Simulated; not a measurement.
Gradients around a point defect in AlN with Ti replacing Al

Defect: Ti replacing Al, cell charge +1, 32 atoms; a supercell of AlN (wurtzite type, P6_3mc) built from an entry of the Crystallography Open Database (COD) (the entry's cell lengths or inner coordinates differ somewhat from later room-temperature determinations), with all atoms left at the host's positions.

Space group P3m1 (No. 156); a = 6.2260, c = 9.9620 Å, γ = 120.00°.

```csv
site,Wyckoff,site symmetry,x,y,z
Ti,1a,3m.,0.0000,0.0000,0.0000
Al2,1a,3m.,0.0000,0.0000,0.5000
Al3,3d,.m.,0.0000,0.5000,0.0000
Al4,3d,.m.,0.0000,0.5000,0.5000
Al9,3d,.m.,0.1667,0.8333,0.2500
Al10,3d,.m.,0.1667,0.8333,0.7500
Al15,1c,3m.,0.6667,0.3333,0.2500
Al16,1c,3m.,0.6667,0.3333,0.7500
N17,1a,3m.,0.0000,0.0000,0.1900
N18,1a,3m.,0.0000,0.0000,0.6900
N19,3d,.m.,0.0000,0.5000,0.1900
N20,3d,.m.,0.0000,0.5000,0.6900
N25,3d,.m.,0.1667,0.8333,0.4400
N26,3d,.m.,0.1667,0.8333,0.9400
N31,1c,3m.,0.6667,0.3333,0.4400
N32,1c,3m.,0.6667,0.3333,0.9400
```

One atom of each set is listed.

Method: Kohn–Sham DFT, PBE, plane waves and PAW, scalar-relativistic, 420 eV cutoff, Γ-centred 4×4×2 k-points, Fermi–Dirac smearing 0.01 eV, cell charge +1.

C_Q = eQV_zz/h, which is 24.18 MHz for Q = 1 b and V_zz = 10²¹ V/m²; η = (V_xx − V_yy)/V_zz.

Moments used: Q(47Ti) = 302.0 mb; Q(14N) = 20.44 mb; Q(27Al) = 146.6 mb.

The last gradient column comes from a run on the pure host: its own cell of 4 atoms at the same lattice, PBE, 12×12×7 k-points, atoms as given. Small differences can come from the two k-meshes. Its pressure is 4 GPa.

(1) List the sites by distance from the defect with their parameters.

Answers

(1) The run is not spin-polarised.

```csv
site,atoms alike,distance (Å),V_zz (10²¹ V/m²),η,C_Q (MHz),V_zz (η) in the pure host
Ti,1,0.00,0.61,0.00,4.43,Al 0.25 (0.00)
N17,1,1.89,-1.18,0.00,-0.583,-0.050 (0.00)
N26,3,1.89,-0.79,0.54,-0.388,-0.050 (0.00)
Al9,3,3.07,0.71,0.13,2.52,0.25 (0.00)
Al10,3,3.07,1.19,0.01,4.22,0.25 (0.00)
N18,1,3.09,0.45,0.00,0.221,-0.050 (0.00)
Al3,3,3.11,0.55,0.94,1.95,0.25 (0.00)
N19,3,3.64,-0.33,0.99,-0.165,-0.050 (0.00)
N32,1,3.64,-0.65,0.00,-0.323,-0.050 (0.00)
Al15,1,4.37,-0.016,0.00,-0.055,0.25 (0.00)
Al16,1,4.37,0.49,0.00,1.73,0.25 (0.00)
N20,3,4.38,0.31,0.71,0.151,-0.050 (0.00)
N31,1,5.67,0.20,0.00,0.100,-0.050 (0.00)
Al4,3,5.87,0.43,0.09,1.52,0.25 (0.00)
```

The nearest sites are listed, then the nearest (where missing) and the farthest of each element: 14 of 16 sites, with |V_zz| up to 0.55 on the others.

Against the pure host, among the host's own atoms, the gradient tensor moves most on N17 at 1.89 Å, by 1.13 along its most changed direction (V_zz from -0.050 to -1.18); on Al4, the farthest listed (5.87 Å), it moves by 0.18. On N26, Al9, Al3 and N19 the largest value lies along another axis than in the host, so the two V_zz can't be compared directly. On N18, N20 and N31 the defect's part outweighs the host's, and V_zz turns sign along the same axis.

The impurity has 4 N at 1.89 Å; also 1 N at 3.09 Å.

The defect repeats with the cell of 32 atoms, so it feels its images. Al3, N19, N32, Al15, Al16, N20 and N31 and others lie about as near to a second image as to the first, so V_zz and η there (zeros too) aren't those beside a lone defect. A uniform background compensates the cell's charge. The cell keeps the host's lattice, and with the defect in it the PBE pressure is 9 GPa (in a charged cell this depends on the convention for the mean potential). The neighbours have not yet relaxed around the defect (largest force 1.2 eV/Å), and relaxing can change the values around it severalfold. Where η is near 1 the sign of V_zz means little.

Timing: of two timed runs behind this (inputs of 4 to 32 atoms), the shorter took 9.8 s of wall time and the longer 27 s, on one thread of Arm Neoverse N1 or Intel Xeon Platinum 8488C (Sapphire Rapids). Launch command: `dft run input.yaml --threads 1 --pin off --max-ram 3072MiB --backend cpu --events-out ev --progress --plain --runs-dir out`. The machines were shared, and the program was a development build.
